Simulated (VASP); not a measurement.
Here is a VASP 6.6.1 calculation.

File INCAR:

```
ALGO = Fast
EDIFF = 1E-6
ENCUT = 520
GGA = PE
ISIF = 2
ISMEAR = 0
LASPH = True
LCHARG = False
LREAL = False
LWAVE = False
NBANDS = 21
NELM = 100
PREC = Accurate
SIGMA = 0.05
```

The input KPOINTS:

```
k-points
0
Gamma
  9 9 6
```

File POSCAR:

```
MgZnO2
1.0
    3.3057012125      0.0000000000      0.0000000000
   -1.6528506062      2.9057635457      0.0000000000
    0.0000000000      0.0000000000      5.2091000000
Mg Zn O
1 1 2
Direct
    0.3333333333      0.6666666667      0.4967400000
    0.6666666667      0.3333333333      0.0031840000
    0.3333333333      0.6666666667      0.8827320000
    0.6666666667      0.3333333333      0.3893440000
```

Potentials or basis: VASP PAW PBE potentials, release 64 (Mg, Zn, O).

The run is started by

```console
$ cat potpaw_PBE.64/Mg/POTCAR potpaw_PBE.64/Zn/POTCAR potpaw_PBE.64/O/POTCAR > POTCAR
$ mpirun -np 1 vasp_std > vasp.out
```

**Question.** Estimate the pressure.

**Answer.** -2.2 GPa.

**Question.** Predict the band gap on the k mesh.

**Answer.** 1.66 eV, direct.

**Question.** Predict the largest force.

**Answer.** 0.132 eV/Å.

Forces in eV/Å, atoms in the order of the input:
```
Mg   0.000  0.092 -0.050
Zn   0.000 -0.072 -0.024
O    0.000  0.086 -0.004
O    0.000 -0.106  0.079
```

Caveat: an odd mesh through Γ misses points on the zone boundary, where band edges often lie.

The PBE single point behind this (4 atoms in its input) took 98 s of wall time on one MPI rank of Intel Xeon Platinum 8488C (Sapphire Rapids). The host was shared, so the time is rough.
